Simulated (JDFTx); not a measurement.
ZrCu:

```
Zr Cu
1.0
     3.25266    0.00000    0.00000
     0.00000    3.25266    0.00000
     0.00000    0.00000    3.25266
Zr Cu
1 1
Direct
  0.50000 0.50000 0.50000
  0.00000 0.00000 0.00000
```

The cell comes from a database or a generator and needn't be the stable form of this composition.

| Quantity | Value |
| --- | --- |
| Program | JDFTx 1.7.0 (patched build) |
| Task | single point |
| Functional | PBE |
| Potentials or basis | PseudoDojo-SR-PBE-0.5-standard |
| Cutoff | 1252 eV |
| Density cutoff | 10014 eV |
| k mesh | 8 × 8 × 8 |
| Occupations | fermi-dirac, width 0.05 eV |
| Spin | no spin polarisation |

On this cell: largest force zero by symmetry; band gap on the k mesh none (metal or under the smearing width).

The same run follows on a disturbed copy (atoms moved at random, drawn with an rms of 0.05 Å):

```
Zr Cu
1.0
     3.25266    0.00000    0.00000
     0.00000    3.25266    0.00000
     0.00000    0.00000    3.25266
Zr Cu
1 1
Direct
  0.49711 0.48893 0.49318
  0.98253 0.00056 0.00412
```

Question: What changes?

Answer: The energy (extrapolated to zero smearing) moves by +4.2 meV/atom; largest force 0.243 eV/Å; band gap on the k mesh none (metal or under the smearing width).

Forces on the atoms (eV/Å):
```
Zr  -0.163  0.131  0.123
Cu   0.163 -0.130 -0.124
```

Run times: of two timed runs behind this (PBE single point; inputs of 2 atoms), the shorter took 2.7 min of wall time and the longer 18 min, on one thread of Arm Neoverse V1. Launch command: `jdftx -c 1 -i ZrCu.in -o ZrCu.out`. The hosts were shared, so the times are rough.
